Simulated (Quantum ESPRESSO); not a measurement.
Crystal: PIr2.

```xyz
3
Lattice="0.0000 2.7675 2.7675 2.7675 0.0000 2.7675 2.7675 2.7675 0.0000" Properties=species:S:1:pos:R:3 pbc="T T T"
Ir    4.1513    4.1513    4.1513
Ir    1.3838    1.3838    1.3838
P     0.0000    0.0000    0.0000
```

| Item | Value |
| --- | --- |
| Program | Quantum ESPRESSO 7.5 |
| Task | single point |
| Functional | PBEsol |
| Potentials or basis | GBRV 1.5 PBEsol |
| Cutoff | 612 eV |
| Density cutoff | 4898 eV |
| k mesh | 8 × 8 × 8 |
| Occupations | fermi-dirac, width 0.05 eV |
| Spin | no spin polarisation |

On this cell: pressure -0.3 GPa; largest force zero by symmetry; band gap on the k mesh none (metal or under the smearing width).

The same run follows on a disturbed copy (atoms moved at random, drawn with an rms of 0.05 Å):

```
CELL_PARAMETERS angstrom
0.00000 2.76750 2.76750
2.76750 0.00000 2.76750
2.76750 2.76750 0.00000
ATOMIC_POSITIONS crystal
Ir 0.74930 0.74818 0.75971
Ir 0.23767 0.25206 0.25920
P 0.00720 0.99090 0.01268
```

Question: What does the disturbed cell give?

Answer: The energy (extrapolated to zero smearing) moves by +8.3 meV/atom; pressure 0.1 GPa; largest force 0.766 eV/Å; band gap on the k mesh none (metal or under the smearing width).

Forces in eV/Å, atoms in the order of the input:
```
Ir   0.034 -0.146 -0.189
Ir  -0.190  0.675  0.308
P    0.155 -0.529 -0.119
```

Stress tensor (GPa, compression positive):
```
0.02 0.05 0.29
0.05 0.20 0.02
0.29 0.02 0.12
```

Of two timed runs behind this (PBEsol single point; inputs of 3 atoms), the shorter took 14 s of wall time and the longer 64 s, on 2 MPI ranks of Arm Neoverse V2. Launch command of the longer: `OMP_NUM_THREADS=1 mpirun -n 2 pw.x -nk 2 -in pw.in > pw.out`. The hosts were shared with other jobs.
